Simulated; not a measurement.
## InTe: the effect of target pressure

InTe:

```
CELL_PARAMETERS angstrom
0.00000 3.08000 3.08000
3.08000 0.00000 3.08000
3.08000 3.08000 0.00000
ATOMIC_POSITIONS crystal
Te 0.50000 0.50000 0.50000
In 0.00000 0.00000 0.00000
```

Alike in all runs:

```yaml
Program: an electronic-structure code
Task: relaxation of cell and atoms
Functional: PBEsol
Potentials_or_basis: all-electron LAPW, scalar-relativistic
Basis_error_allowed: 0.001 eV/atom
k_mesh: 8 × 8 × 8
Occupations: fermi-dirac, width 0.05 eV
Spin: no spin polarisation
```

Each run relaxes the cell or the atoms first.

One run gave: relaxed volume 21.69 Å³/atom. Which target pressure did it use?
A. 30 GPa
B. 20 GPa
C. 5 GPa
D. 0 GPa
E. 10 GPa

A.

```csv
target pressure,relaxed volume (Å³/atom)
0 GPa,29.32
5 GPa,26.96
10 GPa,25.37
20 GPa,23.14
30 GPa,21.69
```

Caveats: the volume moved by over 15 % (some runs).

Time and hardware: 5 timed runs behind this (PBEsol cell relaxation; inputs of 2 atoms) took 34 to 58 s of wall time each (median 50 s), on one thread of Arm Neoverse N1. The hosts were shared with other jobs. The program was a development build.
